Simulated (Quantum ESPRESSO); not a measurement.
Crystal: CuI (Marshite).

```
I Cu
1.0
     0.00000    3.03150    3.03150
     3.03150    0.00000    3.03150
     3.03150    3.03150    0.00000
I Cu
1 1
Direct
  0.00000 0.00000 0.00000
  0.75000 0.75000 0.75000
```

Base run:

| Property | Result |
| --- | --- |
| Program | Quantum ESPRESSO 7.5 |
| Functional | PBE |
| Potentials or basis | SSSP 1.3 efficiency PBE |
| Cutoff | 748 eV |
| Density cutoff | 5987 eV |
| k mesh | 8 × 8 × 8 |
| Occupations | fermi-dirac, width 0.05 eV |
| Spin | no spin polarisation |

Its results: band gap on the k mesh 1.11 eV, direct.

Task: After a change of settings the same cell gave: band gap on the k mesh 1.19 eV, direct. Which change was it?
A. functional from PBE to PBEsol; potentials or basis from SSSP 1.3 efficiency PBE to GBRV 1.5 PBEsol; cutoff from 748 eV to 762 eV; density cutoff from 5987 eV to 6095 eV; valence electrons from 18 to 26
B. functional from PBE to LDA; potentials or basis from SSSP 1.3 efficiency PBE to PseudoDojo 0.4.1 SR LDA standard; cutoff from 748 eV to 1143 eV; density cutoff from 5987 eV to 4572 eV; valence electrons from 18 to 26
C. functional from PBE to PBEsol; potentials or basis from SSSP 1.3 efficiency PBE to PseudoDojo 0.4.1 SR PBEsol standard; cutoff from 748 eV to 1252 eV; density cutoff from 5987 eV to 5007 eV; valence electrons from 18 to 26
D. potentials or basis from SSSP 1.3 efficiency PBE to SG15 PBE 1.2; cutoff from 748 eV to 1020 eV; density cutoff from 5987 eV to 4082 eV; valence electrons from 18 to 36

Result: D.

Caveats: spin-orbit coupling is left out, which moves the levels of the heavy elements.

Not every run made on this cell is shown here.

Timing: 10 timed runs behind this (inputs of 2 atoms) needed 21 s to 24 min of wall time each (median 74 s), on 1 to 2 threads or MPI ranks of various Arm Neoverse and Intel Xeon processors. For example: PBE single point (3 runs), 21 to 35 s each on 1 to 2 threads or MPI ranks; PBEsol single point, 44 s on 2 MPI ranks; PBEsol band structure, 77 s on one thread; PBE band structure (2 runs), 1.8 to 2.8 min each on one thread. The times give a sense of scale, and aren't a controlled comparison. The hosts were shared with other jobs.
